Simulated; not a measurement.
**TiGeSb: how the free axis answers a strain**

TiGeSb, P4/nmm, a = 3.674 Å, c = 8.146 Å. The structure is a COD entry; whether it is the stable form wasn't checked. The program: PBEsol, PAW, 420 eV, Γ-centred 10×10×6 mesh on 6 atoms, Gaussian smearing 0.10 eV; no spin polarisation. Series: biaxial strain in the a-b plane, c and atoms relaxed; x is the strain in per cent. y is the change of c in per cent of 8.146 Å.

| x (%) | y (%) |
| --- | --- |
| -6.0 | ? |
| -4.0 | 2.10 |
| -2.0 | 0.98 |
| 0.0 | 0.00 |
| 2.0 | -0.90 |
| 4.0 | -1.79 |
| 6.0 | -2.74 |

Q: Fit y = c1 x + c2 x² to the other rows, say what c1 measures, and predict the missing y.

A: Least squares on the rows shown. y = −0.4897 x + 0.006748 x². With no stress along c, c1 = −2C13/C33 = -0.490. With a term in x³ added, the coefficient of x becomes -0.4639, 5 % less, which shows how far this figure hangs on the form. At x = -6.0 the fit asked for gives 3.18 %. The run gave 3.60 %, so the fit is 0.42 % too low, 6.6 % of the span of the series, against an rms of 0.05 % on the fitted rows. The row lies outside the fitted range. With a term in x³ added, a fit to the same known rows predicts 3.44 %, so most of the miss is curvature that the known rows already hold.

Wall times with 6 atoms in the input, where recorded: PBEsol single point, 31 s; PBEsol cell relaxation (6 runs), 2.5 to 3.5 min each. They ran on one thread of Arm Neoverse V1. This isn't a like-for-like benchmark. The hosts were shared, and the program was a development build.
